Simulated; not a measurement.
# Migration of N in WC

Computed with an electronic-structure code, DFT PBEsol, scalar-relativistic, plane waves, PAW. (420 eV cutoff, 4×5×5 k-mesh, shifted by half a step, Gaussian smearing of 0.10 eV, no spin polarisation)

In a supercell of 16 host sites, interstitial N hops to an equivalent place, moving 2.83 Å between the relaxed ends. Climbing-image nudged elastic band at fixed cell with images 0 (start) to 6 (end), the path measured over all atoms, converged to 0.05 eV/Å; the order of the saddle wasn't checked, and the small cell leaves errors of about a tenth of an eV.

A cell with an odd number of electrons and no spin polarisation is a metal by construction and may be lower with spin. Spin-orbit coupling is left out, which matters for the bands and energies of heavy elements.

Command:

```bash
dft run input.yaml --threads 4 --pin off --max-ram 8192MiB --backend cpu --events-out ev --progress --plain --runs-dir out
```

Input:

```yaml
crystal:
  lattice:
    - [0.0, 0.0, -5.6555137118]
    - [2.8984787827, 5.0203125162, 0.0]
    - [2.8984787826, -5.0203125163, 0.0]
  atoms:
    - { symbol: W, position: [0.500000276, 0.0012012365, -0.0012064012] }
    - { symbol: W, position: [0.9999974056, -0.0138979218, 0.0139012552] }
    - { symbol: W, position: [0.5000007767, 0.0012045628, 0.5024150002] }
    - { symbol: W, position: [0.9999961875, -0.0138962133, 0.4722057642] }
    - { symbol: W, position: [0.4999993114, 0.4975843213, -0.0012053883] }
    - { symbol: W, position: [0.9999998261, 0.5277917797, 0.0138980369] }
    - { symbol: W, position: [0.5000001739, 0.4999991776, 0.5000009042] }
    - { symbol: W, position: [1.0000019801, 0.5000004755, 0.5000039664] }
    - { symbol: C, position: [0.2573363677, 0.3386663354, 0.6613266091] }
    - { symbol: C, position: [0.742663188, 0.3386779763, 0.6613327454] }
    - { symbol: C, position: [0.257335644, 0.3386613287, 0.1773423725] }
    - { symbol: C, position: [0.7426619713, 0.3386714876, 0.177347804] }
    - { symbol: C, position: [0.2573346801, 0.8226539838, 0.6613271595] }
    - { symbol: C, position: [0.7426649044, 0.8226521677, 0.6613281853] }
    - { symbol: C, position: [0.2604606398, 0.8333328578, 0.1666690426] }
    - { symbol: C, position: [0.7395366825, 0.8333301872, 0.1666657624] }
    - { symbol: "N", position: [0.9999893361, 0.1666619078, 0.8333335116] }
basis:
  ecutwfc: 420
  xc_grid: 2
kpoints:
  mp_grid: { grid: [4, 5, 5], shift: [0.5, 0.0, 0.0] }
hamiltonian:
  xc: pbesol
scf:
  occupations: { method: gaussian, width: 0.1 }
output:
  forces: true
neb:
  images: 5
  f_tol: 0.05
  max_iterations: 70
  order_check: false
  final_atoms:
    - { symbol: W, position: [0.4999974056, -0.0138979218, 0.0139012552] }
    - { symbol: W, position: [1.000000276, 0.0012012365, -0.0012064012] }
    - { symbol: W, position: [0.4999961875, -0.0138962133, 0.4722057642] }
    - { symbol: W, position: [1.0000007767, 0.0012045628, 0.5024150002] }
    - { symbol: W, position: [0.4999998261, 0.5277917797, 0.0138980369] }
    - { symbol: W, position: [0.9999993114, 0.4975843213, -0.0012053883] }
    - { symbol: W, position: [0.5000019801, 0.5000004755, 0.5000039664] }
    - { symbol: W, position: [1.0000001739, 0.4999991776, 0.5000009042] }
    - { symbol: C, position: [0.242663188, 0.3386779763, 0.6613327454] }
    - { symbol: C, position: [0.7573363677, 0.3386663354, 0.6613266091] }
    - { symbol: C, position: [0.2426619713, 0.3386714876, 0.177347804] }
    - { symbol: C, position: [0.757335644, 0.3386613287, 0.1773423725] }
    - { symbol: C, position: [0.2426649044, 0.8226521677, 0.6613281853] }
    - { symbol: C, position: [0.7573346801, 0.8226539838, 0.6613271595] }
    - { symbol: C, position: [0.2395366825, 0.8333301872, 0.1666657624] }
    - { symbol: C, position: [0.7604606398, 0.8333328578, 0.1666690426] }
    - { symbol: "N", position: [0.4999893361, 0.1666619078, 0.8333335116] }
```

Course of the band:

| iteration | largest band force (eV/Å) | climbing image | energies over image 0 (eV) |
| --- | --- | --- | --- |
| 1 | 1.996 | none | 0.000 0.709 2.276 2.686 2.276 0.708 0.000 |
| 2 | 1.824 | none | 0.000 0.599 1.962 2.304 1.961 0.598 0.000 |
| 3 | 0.409 | 3 | 0.000 0.544 1.793 2.126 1.793 0.543 0.000 |
| 4 | 0.163 | 3 | 0.000 0.543 1.765 2.109 1.765 0.543 0.000 |
| 5 | 0.035 | 3 | 0.000 0.541 1.765 2.109 1.765 0.541 0.000 |

Final band:

```
image path (Å) E − E(0) (eV) N x (Å) N y (Å) N z (Å) force on N (eV/Å)
    0      0.00          0.000    2.898   -3.347   -5.655               0.00
    1      0.48          0.541    2.898   -3.347   -5.187               2.22
    2      0.96          1.765    2.898   -3.347   -4.716               1.69
    3      1.44          2.109    2.898   -3.347   -4.242               0.00
    4      1.92          1.765    2.898   -3.347   -3.768               1.69
    5      2.39          0.541    2.898   -3.347   -3.296               2.22
    6      2.87          0.000    2.898   -3.347   -2.828               0.00
```

Barrier 2.11 eV. The run took 11 min on 4 threads of Arm Neoverse V2 (shared host), peak memory 3 GiB.